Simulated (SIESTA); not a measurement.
The system is PbO (Litharge).

```
CELL_PARAMETERS angstrom
3.99000 0.00000 0.00000
0.00000 3.99000 0.00000
0.00000 0.00000 5.01000
ATOMIC_POSITIONS crystal
Pb 0.50000 0.00000 0.76000
Pb 0.00000 0.50000 0.24000
O 0.50000 0.50000 0.00000
O 0.00000 0.00000 0.00000
```

Program: SIESTA 5.4.2. Alike in all runs: task band structure; no spin polarisation; cell as given; k mesh 7 × 7 × 6; smearing fermi-dirac 0.05 eV; grid cutoff 800 Ry.

Question: Order these runs on this cell by their pressure, lowest first.
A. level LDA; potentials or basis PseudoDojo 0.4 standard (LDA files), DZP (energy shift 0.003 Ry; two zetas on semicore shells); energy shift 0.003 Ry
B. level vdW-DF-cx; potentials or basis PseudoDojo 0.4 standard (PBE files), DZP (energy shift 0.003 Ry; two zetas on semicore shells); energy shift 0.003 Ry
C. level PBE; potentials or basis PseudoDojo 0.4 standard (PBE files), TZP (energy shift 0.002 Ry); energy shift 0.002 Ry
D. level BLYP; potentials or basis PseudoDojo 0.4 standard (PBE files), DZP (energy shift 0.003 Ry; two zetas on semicore shells); energy shift 0.003 Ry

Answer: A (-1.0 GPa), B (2.7 GPa), C (5.0 GPa), D (9.6 GPa).

Caveats: the basis of atomic orbitals isn't converged, which shifts pressures, moduli and gaps; the potentials were made for another functional, which shifts forces and pressure (some runs); semicore shells carry a single zeta, which can move pressures by several GPa and volumes by a few percent (some runs).

Not every run made on this cell is shown here.

Wall time of the runs with 4 atoms in the input: BLYP band structure, 84 s; PBE band structure, 92 s; vdW-DF-cx band structure, 3.1 min; LDA band structure, 4.1 min. They ran on one thread of various AMD EPYC and Intel Xeon processors. Launch command: `siesta < PbO.fdf > PbO.out 2>&1`. Each time covers all that its run computed. The hosts were shared, so the times are rough.
